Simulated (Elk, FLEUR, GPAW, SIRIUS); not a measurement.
Fitting the LDA energy curve of Au

Symmetry: Fm-3m, No. 225, cubic system. Conventional cell: a = 4.070 Å, b = 4.070 Å, c = 4.070 Å, α = 90.00°, β = 90.00°, γ = 90.00°. Au (site symmetry m-3m) has 12 Au at 2.88 Å as nearest neighbours.

The cell was scaled at fixed shape and fractions and run with SIRIUS, all-electron FP-LAPW, apw+lo standard; LDA, k mesh 11 × 11 × 11 on the cell of 1 atom, fermi-dirac occupations of 0.05 eV, no spin polarisation, no spin-orbit coupling. Energies are those that the program minimises, any entropy of the smearing included. For a metal such a mesh isn't converged to the digits shown.

| V (Å³/atom) | energy over the lowest row (meV/atom) |
| --- | --- |
| 15.8435 | 21.36 |
| 16.1806 | ? |
| 16.5177 | 0.00 |
| 16.8548 | 2.70 |
| 17.1919 | 12.90 |
| 17.5290 | 29.55 |
| 17.8661 | 52.26 |

Problem. Fit the third-order Birch-Murnaghan form, give V0, B0 and B′, and predict the energy left open.

Solution. With y = (V0/V)^(2/3), E = E0 + (9 V0 B0/16) [(y - 1)³ B′ + (y - 1)² (6 - 4y)]. Least squares through the rows shown give V0 = 16.5746 Å³/atom, E0 = -0.09 meV, B0 = 194.3 GPa (1 eV/Å³ = 160.218 GPa) and B′ = 5.15, with a largest miss of 0.07 meV, so B0 and B′ are loose. At V = 16.1806 the form with these constants gives 5.88 meV; the run gave 5.88 meV an atom. Other set-ups at this level, from all their volumes (Å³/atom, GPa): Elk, all-electron APW+lo, large basis: V0 16.577, B0 193.7; FLEUR, all-electron, FLAPW: V0 16.576, B0 194.7; GPAW, the program's PAW data sets (release 1.2.1) made for this functional: V0 16.889, B0 192.3; GPAW, PAW data sets generated for this functional: V0 16.889, B0 192.3. Measured volume: 16.96 Å³/atom at 298.15 K (a printed reference work), so the fit lies -2.3 % from it. The runs are for a static lattice.

Wall times, where recorded: LDA equation of state in GPAW (2 runs), 70 to 75 s each on one thread of Arm Neoverse V1. The hosts were shared with other jobs.
